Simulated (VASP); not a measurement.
# EuS (Fm-3m) in VASP: notebook, part 2 of 2

VASP 6.6.1.

### 3 Band structure, LAK, collinear spin, ferromagnetic start

Input file INCAR:

```
ALGO     = Normal         # electronic algorithm
EDIFF    = 1E-6           # SCF threshold, eV
ENCUT    = 520            # plane-wave cutoff, eV
ISIF     = 2              # what is computed and relaxed
ISMEAR   = -1             # smearing method
ISPIN    = 2              # spin polarisation
LASPH    = True           # aspherical terms in the spheres
LCHARG   = False          # write CHGCAR
LMAXMIX  = 6              # l up to which the mixer works
LMIXTAU  = True         
LORBIT   = 11             # projections on sites
LREAL    = False          # projectors in reciprocal space
LWAVE    = False          # write WAVECAR
MAGMOM   = 7 0            # initial moments
METAGGA  = LAK            # meta-GGA
NBANDS   = 22             # bands
NELM     = 100            # most SCF steps
PREC     = Accurate       # precision mode
SIGMA    = 0.05           # smearing width, eV
```

Input file KPOINTS:

```
k-points
0
Gamma
  8 8 8
```

Input file POSCAR:

```
EuS
1.0
    0.0000000000      2.9785000000      2.9785000000
    2.9785000000      0.0000000000      2.9785000000
    2.9785000000      2.9785000000      0.0000000000
Eu S
1 1
Direct
    0.0000000000      0.0000000000      0.0000000000
    0.5000000000      0.5000000000      0.5000000000
```

Input file KPOINTS_OPT:

```
path GXWKGLUWLK,UX
15
line-mode
reciprocal
 0.0000000000  0.0000000000  0.0000000000  G
 0.5000000000  0.0000000000  0.5000000000  X

 0.5000000000  0.0000000000  0.5000000000  X
 0.5000000000  0.2500000000  0.7500000000  W

 0.5000000000  0.2500000000  0.7500000000  W
 0.3750000000  0.3750000000  0.7500000000  K

 0.3750000000  0.3750000000  0.7500000000  K
 0.0000000000  0.0000000000  0.0000000000  G

 0.0000000000  0.0000000000  0.0000000000  G
 0.5000000000  0.5000000000  0.5000000000  L

 0.5000000000  0.5000000000  0.5000000000  L
 0.6250000000  0.2500000000  0.6250000000  U

 0.6250000000  0.2500000000  0.6250000000  U
 0.5000000000  0.2500000000  0.7500000000  W

 0.5000000000  0.2500000000  0.7500000000  W
 0.5000000000  0.5000000000  0.5000000000  L

 0.5000000000  0.5000000000  0.5000000000  L
 0.3750000000  0.3750000000  0.7500000000  K

 0.6250000000  0.2500000000  0.6250000000  U
 0.5000000000  0.0000000000  0.5000000000  X
```

Potentials or basis: VASP PAW PBE potentials, release 64 (Eu, S).

Started as:

```
$ cat potpaw_PBE.64/Eu/POTCAR potpaw_PBE.64/S/POTCAR > POTCAR
$ mpirun -np 1 vasp_std > vasp.out
```

OUTCAR:

```text
EDIFF = 1E-6
   ENCUT = 520
   ISIF = 2
   ISMEAR = -1
   ISPIN = 2
   LASPH = True
   LORBIT = 11
   LREAL = False
   METAGGA = LAK
   NELM = 100
   PREC = Accurate

 ion  position               nearest neighbor table
   1  0.000  0.000  0.000-   2 2.98   2 2.98   2 2.98   2 2.98   2 2.98   2 2.98
   2  0.500  0.500  0.500-   1 2.98   1 2.98   1 2.98   1 2.98   1 2.98   1 2.98

  LATTYP: Found a face centered cubic cell.
 ALAT       =     5.9570000000

  Lattice vectors:

 A1 = (   0.0000000000,   2.9785000000,   2.9785000000)
 A2 = (   2.9785000000,   0.0000000000,   2.9785000000)
 A3 = (   2.9785000000,   2.9785000000,   0.0000000000)

Analysis of symmetry for initial positions (statically):
=====================================================================
 Subroutine PRICEL returns:
 Original cell was already a primitive cell.

 Routine SETGRP: Setting up the symmetry group for a
[... 802 lines left out ...]
      6       1.4837      1.00000
[... 589 lines left out ...]
     21      12.6859      0.00000
     22      13.3699      0.00000

 [... further k-points ...]

------------------------ aborting loop because EDIFF is reached ----------------------------------------

  FORCE on cell =-STRESS in cart. coord.  units (eV):
  Direction    XX          YY          ZZ          XY          YZ          ZX
  --------------------------------------------------------------------------------------
  -------------------------------------------------------------------------------------
  Total       -0.0299478     -0.0299478     -0.0299478      0.0000000      0.0000000     -0.0000000
  in kB       -0.9079293     -0.9079293     -0.9079293      0.0000000      0.0000000     -0.0000000
  external PRESSURE =      -0.9079293 kB  Pullay stress =       0.0000000 kB

 VOLUME and BASIS-vectors are now :
 -----------------------------------------------------------------------------
  energy-cutoff  :      520.00
  volume of cell :       52.85
      direct lattice vectors                 reciprocal lattice vectors
     0.000000000  2.978500000  2.978500000    -0.167869733  0.167869733  0.167869733
     2.978500000  0.000000000  2.978500000     0.167869733 -0.167869733  0.167869733
     2.978500000  2.978500000  0.000000000     0.167869733  0.167869733 -0.167869733

 POSITION                                       TOTAL-FORCE (eV/Angst)
 -----------------------------------------------------------------------------------
      0.00000      0.00000      0.00000        -0.000000      0.000000     -0.000000
      2.97850      2.97850      2.97850         0.000000     -0.000000      0.000000
 -----------------------------------------------------------------------------------
    total drift:                                0.000000     -0.000000     -0.000000

  FREE ENERGIE OF THE ION-ELECTRON SYSTEM (eV)
  ---------------------------------------------------
  free  energy   TOTEN  =        29.7720213444 eV

  energy  without entropy=       29.7772736402  energy(sigma->0) =       29.77464749

 total charge

# of ion       s       p       d       f       tot
--------------------------------------------------
    1        2.033   5.822   0.257   6.730  14.841
    2        1.297   2.503   0.000   0.000   3.800
--------------------------------------------------
tot          3.330   8.325   0.257   6.730  18.641

 magnetization (x)

# of ion       s       p       d       f       tot
--------------------------------------------------
    1       -0.031  -0.270   0.058   6.706   6.463
    2       -0.011  -0.080   0.000   0.000  -0.091
--------------------------------------------------
tot         -0.042  -0.350   0.058   6.706   6.371
```

stdout:

```text
POSCAR found type information on POSCAR EuS
 POSCAR found :  2 types and       2 ions
 scaLAPACK will be used
 -----------------------------------------------------------------------------
|                                                                             |
|                                                                             |
|     You enforced a specific xc type in the INCAR file but a different       |
|     I HOPE YOU KNOW WHAT YOU ARE DOING!                                     |
|                                                                             |
 -----------------------------------------------------------------------------

 LDA part: xc-table for (None), standard interpolation
 POSCAR, INCAR and KPOINTS ok, starting setup
 FFT: planning ... GRIDC
 FFT: planning ... GRID_SOFT
 FFT: planning ... GRID
 WAVECAR not read
 entering main loop
 Start KPOINTS_OPT (optional k-point list driver)
k-point batch [1-29\150]
k-point batch [30-58\150]
k-point batch [59-87\150]
k-point batch [88-116\150]
k-point batch [117-145\150]
k-point batch [146-150\150]
```

Run time: 12 min. Hardware: 1 thread of Intel Xeon Platinum 8375C at 2.90GHz (Ice Lake), shared host; peak memory 0.27 GiB.

Results:

| Property | Result |
| --- | --- |
| Free energy | 29.7720 eV |
| Pressure | -0.1 GPa |
| Band gap along the path | none (metal or under the smearing width) |
| Net moment | 7.00 μB per cell |
| Site moments | Eu +6.46; S -0.09 μB |
| Valence electrons inside the program's atomic spheres | Eu 14.84; S 3.80 |

Caveat: the PAW data sets were made with another functional, which shifts forces and pressure a little; spin-orbit coupling is left out, which moves the levels of the heavy elements; a cell with one magnetic atom can't hold antiferromagnetic order, which such compounds often take; without U or exact exchange the f levels are misplaced, which can close gaps and shift moments and volumes. The state reached can hang on the start; a lower one may exist.

### 4 Against experiment

Step 2. Against the measured gap of EuS, 1.72 eV (optical; 300 K; powder; “Crystal-field mediated electronic transitions of EuS up to 35 GPa”, 2022, pmc:8786971), the calculated 0.00 eV is off by -1.72 eV. So large a miss can be the level of theory's own, or it may mean another phase, state or a wrong row. Spin-orbit coupling on Eu is left out. The value is that of r2SCAN, without temperature or zero-point motion. The run's magnetic order (collinear spin, ferromagnetic start) needn't be the measured crystal's.

Step 3. A measured gap of EuS is 1.72 eV (optical; 300 K; powder; “Crystal-field mediated electronic transitions of EuS up to 35 GPa”, 2022, pmc:8786971); the calculated 0.00 eV misses it by -1.72 eV. So large a miss can be the level of theory's own, or it may mean another phase, state or a wrong row. Spin-orbit coupling on Eu is left out. The value is that of LAK, without temperature or zero-point motion. The run's magnetic order (collinear spin, ferromagnetic start) needn't be the measured crystal's.
